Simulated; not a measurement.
# Al3Cu: strain energy, fitted

Al3Cu, P4/mmm, a = 2.803 Å, c = 7.676 Å. The structure is a Materials Project entry; whether it is the stable form wasn't checked. The program: PBE, PAW, 420 eV, Γ-centred 18×18×8 mesh on 4 atoms, Gaussian smearing 0.10 eV; no spin polarisation. Series: strain along c alone, the other axes held, atoms relaxed; x is the strain in per cent. y is the free energy over the unstrained cell, V0 = 15.077 Å³/atom.

```
x (%) y (meV/atom)
 -3.0          7.68
 -2.0          3.30
 -1.0             ?
  0.0          0.00
  1.0          0.95
  2.0          3.71
  3.0          8.15
```

Task: Fit y = c2 x² + c3 x³ to the other rows, turn c2 into a modulus, and predict the missing energy.

Result: Least squares on the rows shown. y = 0.8792 x² + 0.01011 x³. In eV per unit strain² c2 is 8.792; this is C33 with relaxed ions (E = ½ C33 V0 ε²): 2 × 8.792 × 160.2 / (15.077) = 187 GPa. At x = -1.0 the fit asked for gives 0.87 meV/atom. The run gave 0.74 meV/atom, so the fit is 0.13 meV/atom too high, within twice the rms miss on the fitted rows (0.09 meV/atom).

Wall-clock times with 4 atoms in the input, where recorded: PBE single point, 6.7 s; PBE relaxation (6 runs), 13 to 20 s each. They ran on one thread of Intel Xeon 6975P-C (Granite Rapids). Each time covers all that its run computed. The hosts were shared with other jobs. The program was a development build.
